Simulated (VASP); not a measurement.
# CdIn2O4 (Fd-3m) in VASP: a series of runs

One crystal, CdIn2O4, is run at these levels: PBE, LDA; tasks: band structure.

All numbers are computed with VASP 6.6.1; they aren't measurements. Logs are shortened: lines on timing, memory, paths and dates and some standing lists are left out, and cuts for length are marked.

**1. Starting point**

Symmetry: Fd-3m, No. 227, cubic system. Conventional cell: a = 9.206 Å, b = 9.206 Å, c = 9.206 Å, α = 90.00°, β = 90.00°, γ = 90.00°. Around Cd (site symmetry -43m) lie 4 O at 2.20 Å. In (site symmetry -3m) has 6 O at 2.19 Å as nearest neighbours. Around O (site symmetry 3m) lie 3 In at 2.19 Å and 1 Cd at 2.20 Å.

**2. Band structure, PBE**

Input file INCAR:

```
SYSTEM = CdIn2O4
PREC     = Accurate       ! precision mode
ENCUT    = 520            ! plane-wave cutoff, eV
EDIFF    = 1E-6           ! SCF threshold, eV
ISMEAR   = 0              ! smearing method
SIGMA    = 0.03           ! smearing width, eV
LREAL    = .FALSE.        ! projectors in reciprocal space
LASPH    = .TRUE.         ! aspherical terms in the spheres
NELM     = 80             ! most SCF steps
ALGO     = Normal         ! electronic algorithm
ISIF     = 2              ! what is computed and relaxed
LWAVE    = .FALSE.        ! write WAVECAR
LCHARG   = .FALSE.        ! write CHGCAR
GGA      = PE             ! functional
KPAR     = 4
```

Input file KPOINTS:

```
regular mesh
0
G
  6 6 6
  0 0 0
```

Input file POSCAR:

```
CdIn2O4                                 
1.0
    0.0000000000      4.6029269421      4.6029269421
    4.6029269421      0.0000000000      4.6029269421
    4.6029269421      4.6029269421      0.0000000000
  Cd              In              O             
     2     4     8
Direct
     0.0000000000000000    0.0000000000000000    0.0000000000000000
     0.2500000000000000    0.2500000000000000    0.2500000000000000
     0.6250000000000000    0.6250000000000000    0.6250000000000000
     0.1250000000000000    0.6250000000000000    0.6250000000000000
     0.6250000000000000    0.6250000000000000    0.1250000000000000
     0.6250000000000000    0.1250000000000000    0.6250000000000000
     0.8620871070017699    0.8620871070017699    0.8620871070017699
     0.8362613210053027    0.3879128929982301    0.3879128929982301
     0.8620871070017699    0.8620871070017699    0.4137386789946973
     0.3879128929982301    0.8362613210053027    0.3879128929982301
     0.4137386789946973    0.8620871070017699    0.8620871070017699
     0.3879128929982301    0.3879128929982301    0.3879128929982301
     0.8620871070017699    0.4137386789946973    0.8620871070017699
     0.3879128929982301    0.3879128929982301    0.8362613210053027
```

Input file KPOINTS_OPT:

```
explicit points
202
Reciprocal
 0.0000000000  0.0000000000  0.0000000000 1
 0.0555555556  0.0000000000  0.0555555556 1
 0.1111111111  0.0000000000  0.1111111111 1
 0.1666666667  0.0000000000  0.1666666667 1
 0.2222222222  0.0000000000  0.2222222222 1
 0.2777777778  0.0000000000  0.2777777778 1
[... 194 lines left out ...]
 0.4819481000  0.0180519000  0.5000000000 1
 0.5180519000 -0.0180519000  0.5000000000 1
```

Potentials or basis: VASP PAW PBE potentials, release 64 (Cd, In_d, O).

Started as:

```sh
> cat potpaw_PBE.64/Cd/POTCAR potpaw_PBE.64/In_d/POTCAR potpaw_PBE.64/O/POTCAR > POTCAR
> mpirun -np 4 vasp_std > vasp.out
```

OUTCAR:

```text
SYSTEM = CdIn2O4
   PREC = Accurate
   ENCUT = 520
   EDIFF = 1E-6
   ISMEAR = 0
   LREAL = .FALSE.
   LASPH = .TRUE.
   NELM = 80
   ISIF = 2
   GGA = PE

 ion  position               nearest neighbor table
   1  0.000  0.000  0.000-   7 2.20   9 2.20  11 2.20  13 2.20   4 3.82   5 3.82   3 3.82   4 3.82
                             6 3.82   4 3.82   5 3.82   6 3.82   3 3.82   5 3.82   6 3.82   3 3.82
   2  0.250  0.250  0.250-  12 2.20  10 2.20   8 2.20  14 2.20   5 3.82   6 3.82   4 3.82   3 3.82
                             4 3.82   6 3.82   3 3.82   4 3.82   5 3.82   3 3.82   5 3.82   6 3.82
   3  0.625  0.625  0.625-   8 2.19   9 2.19  10 2.19  11 2.19  13 2.19  14 2.19   4 3.25   5 3.25
                             6 3.25   5 3.25   6 3.25   4 3.25   1 3.82   2 3.82   1 3.82   2 3.82
   4  0.125  0.625  0.625-   9 2.19  10 2.19  13 2.19  14 2.19   7 2.19  12 2.19   3 3.25   5 3.25
                             6 3.25   3 3.25   5 3.25   6 3.25   2 3.82   1 3.82   2 3.82   2 3.82
   5  0.625  0.625  0.125-   8 2.19  10 2.19  11 2.19  13 2.19  12 2.19   7 2.19   3 3.25   3 3.25
                             4 3.25   6 3.25   6 3.25   4 3.25   2 3.82   2 3.82   1 3.82   1 3.82
   6  0.625  0.125  0.625-   8 2.19   9 2.19  11 2.19  14 2.19  12 2.19   7 2.19   3 3.25   5 3.25
                             3 3.25   4 3.25   5 3.25   4 3.25   2 3.82   2 3.82   2 3.82   1 3.82
   7  0.862  0.862  0.862-   4 2.19   6 2.19   5 2.19   1 2.20
   8  0.836  0.388  0.388-   5 2.19   6 2.19   3 2.19   2 2.20
   9  0.862  0.862  0.414-   4 2.19   6 2.19   3 2.19   1 2.20
  10  0.388  0.836  0.388-   4 2.19   5 2.19   3 2.19   2 2.20
  11  0.414  0.862  0.862-   5 2.19   6 2.19   3 2.19   1 2.20
  12  0.388  0.388  0.388-   4 2.19   6 2.19   5 2.19   2 2.20
  13  0.862  0.414  0.862-   4 2.19   5 2.19   3 2.19   1 2.20
  14  0.388  0.388  0.836-   4 2.19   6 2.19   3 2.19   2 2.20

  LATTYP: Found a face centered cubic cell.
 ALAT       =     9.2058538842

  Lattice vectors:

 A1 = (   0.0000000000,   4.6029269421,   4.6029269421)
 A2 = (   4.6029269421,   0.0000000000,   4.6029269421)
 A3 = (   4.6029269421,   4.6029269421,   0.0000000000)

Analysis of symmetry for initial positions (statically):
=====================================================================
 Subroutine PRICEL returns:
 Original cell was already a primitive cell.

 Routine SETGRP: Setting up the symmetry group for a
 face centered cubic supercell.

 Subroutine GETGRP returns: Found 48 space group operations
 (whereof 24 operations were pure point group operations)
 out of a pool of 48 trial point group operations.

The static configuration has the point symmetry T_d .
 The point group associated with its full space group is O_h .

Analysis of symmetry for dynamics (positions and initial velocities):
=====================================================================
 Subroutine PRICEL returns:
 Original cell was already a primitive cell.

 Routine SETGRP: Setting up the symmetry group for a
 face centered cubic supercell.

 Subroutine GETGRP returns: Found 48 space group operations
 (whereof 24 operations were pure point group operations)
 out of a pool of 48 trial point group operations.

The dynamic configuration has the point symmetry T_d .
 The point group associated with its full space group is O_h .

 Subroutine INISYM returns: Found 48 space group operations
 (whereof 24 operations are pure point group operations),
 and found     1 'primitive' translations

----------------------------------------------------------------------------------------

                                     Primitive cell

  volume of cell :     195.0438

  direct lattice vectors                    reciprocal lattice vectors
     0.000000000  4.602926942  4.602926942    -0.108626534  0.108626534  0.108626534
     4.602926942  0.000000000  4.602926942     0.108626534 -0.108626534  0.108626534
     4.602926942  4.602926942  0.000000000     0.108626534  0.108626534 -0.108626534

  length of vectors
     6.509521708  6.509521708  6.509521708     0.188146676  0.188146676  0.188146676

  position of ions in fractional coordinates (direct lattice)
     0.000000000  0.000000000  0.000000000
     0.250000000  0.250000000  0.250000000
     0.625000000  0.625000000  0.625000000
     0.125000000  0.625000000  0.625000000
[... 41 lines left out ...]
     0.018104422  0.018104422 -0.018104422     0.000000000  0.000000000  0.166666667

  Length of vectors
     0.031357779  0.031357779  0.031357779

  Shift w.r.t. Gamma in fractional coordinates (k-lattice)
     0.000000000  0.000000000  0.000000000

 Subroutine IBZKPT returns following result:
 ===========================================

 Found     16 irreducible k-points:

 Following reciprocal coordinates:
            Coordinates               Weight
  0.000000  0.000000  0.000000      1.000000
  0.166667  0.000000  0.000000      8.000000
  0.333333  0.000000  0.000000      8.000000
  0.500000  0.000000  0.000000      4.000000
  0.166667  0.166667  0.000000      6.000000
  0.333333  0.166667  0.000000     24.000000
[... 8 lines left out ...]
 -0.333333  0.333333  0.166667     24.000000
 -0.333333  0.500000  0.166667     12.000000
   k-points           NKPTS =     16   k-points in BZ     NKDIM =     16   number of bands    NBANDS=     74
   number of dos      NEDOS =    301   number of ions     NIONS =     14
   total plane-waves  NPLWV = 110592
   dimension x,y,z NGX =    48 NGY =   48 NGZ =   48
   dimension x,y,z NGXF=    96 NGYF=   96 NGZF=   96
   ions per type =               2   4   8
   NGX,Y,Z   is equivalent  to a cutoff of  12.26, 12.26, 12.26 a.u.
   NGXF,Y,Z  is equivalent  to a cutoff of  24.52, 24.52, 24.52 a.u.
 SYSTEM =  CdIn2O4
   PREC   = accura    normal or accurate (medium, high low for compatibility)
   ISTART =      0    job   : 0-new  1-cont  2-samecut
   ICHARG =      2    charge: 1-file 2-atom 10-const
   ISPIN  =      1    spin polarized calculation?
   LNONCOLLINEAR =      F non collinear calculations
   LSORBIT =      F    spin-orbit coupling
   LASPH  =      T    aspherical Exc in radial PAW
   ENCUT  =  520.0 eV  38.22 Ry    6.18 a.u.  12.10 12.10 12.10*2*pi/ulx,y,z
   NELM   =     80;   NELMIN=  2; NELMDL= -5     # of ELM steps
   EDIFF  = 0.1E-05   stopping-criterion for ELM
   LREAL  =      F    real-space projection
   EDIFFG = 0.1E-04   stopping-criterion for IOM
   NSW    =      0    number of steps for IOM
   IBRION =     -1    ionic relax: 0-MD 1-quasi-New 2-CG
   NFREE  =      0    steps in history (QN), initial steepest desc. (CG)
   ISIF   =      2    stress and relaxation
   ISYM   =      2    0-nonsym 1-usesym 2-fastsym
   POTIM  = 0.5000    time-step for ionic-motion
   TEBEG  =    0.0;   TEEND  =   0.0 temperature during run
   PSTRESS=    0.0 pullay stress
   NELECT =     124.0000    total number of electrons
   NUPDOWN=      -1.0000    fix difference up-down
   EMIN   =  10.00;   EMAX   =-10.00  energy-range for DOS
   EFERMI =   0.00;   METHOD = LEGACY
   ISMEAR =     0;   SIGMA  =   0.03  broadening in eV -4-tet -1-fermi 0-gaus
   EFERMI_NEDOS =   21; number of points for ismear=-14 and -15
   IALGO  =     38    algorithm
   IMIX   =      4    mixing-type and parameters
     AMIX     =   0.40;   BMIX     =  1.00
     AMIX_MAG =   1.60;   BMIX_MAG =  1.00
  volume/ion in A,a.u.               =      13.93        94.02
  Fermi-wavevector in a.u.,A,eV,Ry     =   1.407682  2.660134 26.960889  1.981569
  Thomas-Fermi vector in A             =   2.529917
   LORBIT       =      0    0 simple, 1 ext, 2 COOP (PROOUT), +10 PAW based schemes
   GGA     = PE    functional components
   LHFCALC =     F    Hartree Fock is set to
   AEXX    =    0.0000 exact exchange contribution
   IVDW    =     0    specifies the selected vdW correction
   LEPSILON=     F    determine dielectric tensor
   LRPA    =     F    only Hartree local field effects (RPA)
 non-spin polarized calculation
 Gauss-broadening in eV      SIGMA  =   0.03
  energy-cutoff  :      520.00
  volume of cell :      195.04
 maximum number of plane-waves:      5266
   NGX = 25   NGY = 25   NGZ = 25

 number of electron     124.0000029 magnetization

 Free energy of the ion-electron system (eV)
  ---------------------------------------------------
  ext. energy  EPLUGINS =         0.00000000
  ---------------------------------------------------
  free energy    TOTEN  =       -71.54767090 eV

  energy without entropy =      -71.54767090  energy(sigma->0) =      -71.54767090

 E-fermi :   3.6638     XC(G=0): -10.7378

 val. band max:        3.5028148909   @ k =   0.5000   0.0000   0.0000
 cond. band min:       4.5565904846   @ k =   0.0000   0.0000   0.0000
 fundamental gap:      1.0537755938
 Fermi energy:         3.6638066734

 k-point     1 :       0.0000    0.0000    0.0000
  band No.  band energies     occupation
      1     -13.8718      2.00000
      2     -13.2779      2.00000
      3     -13.2779      2.00000
      4     -13.2779      2.00000
      5     -12.9886      2.00000
      6     -12.7522      2.00000
[... 1221 lines left out ...]
     73      13.0020      0.00000
     74      13.0026      0.00000

------------------------ aborting loop because EDIFF is reached ----------------------------------------

  FORCE on cell =-STRESS in cart. coord.  units (eV):
  Direction    XX          YY          ZZ          XY          YZ          ZX
  --------------------------------------------------------------------------------------
  -------------------------------------------------------------------------------------
  Total        7.0474744      7.0474744      7.0474744     -0.0000000     -0.0000000      0.0000000
  in kB       57.8911060     57.8911060     57.8911060     -0.0000000     -0.0000000      0.0000000
  external PRESSURE =      57.8911060 kB  Pullay stress =       0.0000000 kB

 VOLUME and BASIS-vectors are now :
 -----------------------------------------------------------------------------
  energy-cutoff  :      520.00
  volume of cell :      195.04
      direct lattice vectors                 reciprocal lattice vectors
     0.000000000  4.602926942  4.602926942    -0.108626534  0.108626534  0.108626534
     4.602926942  0.000000000  4.602926942     0.108626534 -0.108626534  0.108626534
     4.602926942  4.602926942  0.000000000     0.108626534  0.108626534 -0.108626534

 POSITION                                       TOTAL-FORCE (eV/Angst)
 -----------------------------------------------------------------------------------
      0.00000      0.00000      0.00000        -0.000000      0.000000     -0.000000
      2.30146      2.30146      2.30146        -0.000000      0.000000     -0.000000
      5.75366      5.75366      5.75366        -0.000000      0.000000     -0.000000
      5.75366      3.45220      3.45220        -0.000000      0.000000     -0.000000
      3.45220      3.45220      5.75366        -0.000000      0.000000     -0.000000
      3.45220      5.75366      3.45220        -0.000000      0.000000     -0.000000
      7.93625      7.93625      7.93625         0.046920      0.046920      0.046920
      3.57107      5.63478      5.63478        -0.046920      0.046920      0.046920
      5.87253      5.87253      7.93625        -0.046920     -0.046920      0.046920
      5.63478      3.57107      5.63478         0.046920     -0.046920      0.046920
      7.93625      5.87253      5.87253         0.046920     -0.046920     -0.046920
      3.57107      3.57107      3.57107        -0.046920     -0.046920     -0.046920
      5.87253      7.93625      5.87253        -0.046920      0.046920     -0.046920
      5.63478      5.63478      3.57107         0.046920      0.046920     -0.046920
 -----------------------------------------------------------------------------------
    total drift:                                0.000000      0.000000      0.000000

  FREE ENERGIE OF THE ION-ELECTRON SYSTEM (eV)
  ---------------------------------------------------
  free  energy   TOTEN  =       -71.5476708997 eV

  energy  without entropy=      -71.5476708997  energy(sigma->0) =      -71.54767090
```

Run time: 6.1 min. Hardware: 4 MPI ranks of Intel Xeon 6975P-C (Granite Rapids), shared host; peak memory 0.51 GiB.

What came out:

```yaml
Free_energy: -71.5477 eV
Pressure: 5.8 GPa
Largest_force: 0.081 eV/Å
Band_gap_on_the_k_mesh: 1.05 eV, indirect (least direct gap 1.12 eV)
Band_gap_along_the_path: 1.05 eV, indirect (least direct gap 1.12 eV)
```

Forces on the atoms (eV/Å):
```
Cd   0.000  0.000  0.000
Cd   0.000  0.000  0.000
In   0.000  0.000  0.000
In   0.000  0.000  0.000
In   0.000  0.000  0.000
In   0.000  0.000  0.000
O    0.047  0.047  0.047
O   -0.047  0.047  0.047
O   -0.047 -0.047  0.047
O    0.047 -0.047  0.047
O    0.047 -0.047 -0.047
O   -0.047 -0.047 -0.047
O   -0.047  0.047 -0.047
O    0.047  0.047 -0.047
```

Levels at the corners of the path, in eV from the valence-band top:
```
point  band 58  band 59  band 60  band 61  band 62  band 63  band 64  band 65  band 66  band 67
    Γ    -0.10    -0.10    -0.10    -0.06    -0.06     1.05     5.06     5.71     5.71     5.71
    X    -0.70    -0.20    -0.20    -0.08    -0.08     4.54     4.54     6.03     6.03     6.60
    X    -0.70    -0.20    -0.20    -0.08    -0.08     4.54     4.54     6.03     6.03     6.60
    W    -0.67    -0.55    -0.55    -0.13    -0.13     4.96     4.96     5.11     5.11     7.06
    W    -0.67    -0.55    -0.55    -0.13    -0.13     4.96     4.96     5.11     5.11     7.06
    K    -0.59    -0.50    -0.37    -0.20    -0.01     4.75     4.77     4.85     6.10     6.59
    K    -0.59    -0.50    -0.37    -0.20    -0.01     4.75     4.77     4.85     6.10     6.59
    Γ    -0.10    -0.10    -0.10    -0.06    -0.06     1.05     5.06     5.71     5.71     5.71
    Γ    -0.10    -0.10    -0.10    -0.06    -0.06     1.05     5.06     5.71     5.71     5.71
    L    -0.33    -0.30    -0.30     0.00     0.00     3.75     3.93     5.97     6.58     6.60
    L    -0.33    -0.30    -0.30     0.00     0.00     3.75     3.93     5.97     6.58     6.60
    U    -0.59    -0.50    -0.37    -0.20    -0.01     4.75     4.77     4.85     6.10     6.59
    U    -0.59    -0.50    -0.37    -0.20    -0.01     4.75     4.77     4.85     6.10     6.59
    W    -0.67    -0.55    -0.55    -0.13    -0.13     4.96     4.96     5.11     5.11     7.06
    W    -0.67    -0.55    -0.55    -0.13    -0.13     4.96     4.96     5.11     5.11     7.06
    L    -0.33    -0.30    -0.30     0.00     0.00     3.75     3.93     5.97     6.58     6.60
    L    -0.33    -0.30    -0.30     0.00     0.00     3.75     3.93     5.97     6.58     6.60
    K    -0.59    -0.50    -0.37    -0.20    -0.01     4.75     4.77     4.85     6.10     6.59
    U    -0.59    -0.50    -0.37    -0.20    -0.01     4.75     4.77     4.85     6.10     6.59
    X    -0.70    -0.20    -0.20    -0.08    -0.08     4.54     4.54     6.03     6.03     6.60
```

Caveat: spin-orbit coupling is left out, which moves the levels of the heavy elements.

(Part 1 of 2 ends here.)
